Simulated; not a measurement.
YSb under changes of volume

One of the cells (29.647 Å³/atom); the others are scaled copies at fixed shape and fractional positions:

```
Sb Y
1.0
     0.00000    3.09500    3.09500
     3.09500    0.00000    3.09500
     3.09500    3.09500    0.00000
Sb Y
1 1
Direct
  0.00000 0.00000 0.00000
  0.50000 0.50000 0.50000
```

| Quantity | Value |
| --- | --- |
| Program | unnamed code |
| Functional | LDA |
| Potentials or basis | built-in PAW |
| Cutoff | 420 eV (not typed: the program's choice for these potentials) |
| k mesh | 8 × 8 × 8 |
| Occupations | fermi-dirac, width 0.05 eV |
| Spin | no spin polarisation |

```tsv
volume (Å³/atom)	energy over the lowest point (meV/atom)	pressure (GPa)
27.868	0.00	-0.1
28.461	2.89	-1.5
29.054	10.72	-2.7
29.647	23.01	-3.9
30.240	39.30	-4.9
30.833	59.18	-5.8
31.426	?	?
```

Task: What does the run at 31.426 Å³/atom give?

Result: Energy over the lowest point 82.29 meV/atom; pressure -6.6 GPa.

Worked out: A Birch-Murnaghan fit of order 3 (a polynomial in V^(-2/3)) to the other rows has its minimum at 27.84 Å³/atom, just outside them, with B0 = V·E''(V) = 70 GPa and B' = 4.0. It gives 82.30 meV/atom at 31.426 Å³/atom, against the run's 82.29, and -dE/dV = -6.7 GPa, against -6.6.

Energies are extrapolated to zero smearing.

Caveats: the PAW data sets come from PBE, with cores solved anew for the run's functional, which leaves a small shift of forces and pressure.

Cost: 7 timed runs behind this (LDA single point; inputs of 2 atoms) took 1.1 to 1.8 s of wall time each (median 1.3 s), on one thread of Intel Xeon at 2.3 GHz. Launch command: `dft run input.yaml --threads 1 --pin off --max-ram 3584MiB --backend cpu --events-out ev --progress --plain --runs-dir out`. The hosts were shared, so the times are rough. The program was a development build.
